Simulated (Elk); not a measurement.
The system is LiF (Griceite).

```
CELL_PARAMETERS angstrom
0.00000 2.01400 2.01400
2.01400 0.00000 2.01400
2.01400 2.01400 0.00000
ATOMIC_POSITIONS crystal
F 0.50000 0.50000 0.50000
Li 0.00000 0.00000 0.00000
```

Base run:

| Item | Value |
| --- | --- |
| Program | Elk 11.2.3 (patched build) |
| Functional | LDA |
| Potentials or basis | APW+lo |
| rgkmax | 8 |
| k mesh | 11 × 11 × 11 |
| Occupations | fermi-dirac, width 0.05 eV |
| Spin | no spin polarisation |

Its results: band gap on the k mesh 8.82 eV, direct.

Question: The run is repeated on the same cell with these changes: functional from LDA to TB-mBJ; maxscl from 120 to 80. What comes out?

Answer: Band gap on the k mesh 12.69 eV, direct.

Caveats: this is a model potential without an energy functional, so only levels have meaning (some runs).

Not every run made on this cell is shown here.

Wall times with 2 atoms in the input: LDA band structure, 4.8 s; TB-mBJ band structure, 37 s. They ran on 4 threads of Arm Neoverse V1. The times give a sense of scale, and aren't a controlled comparison. The hosts were shared, so the times are rough.
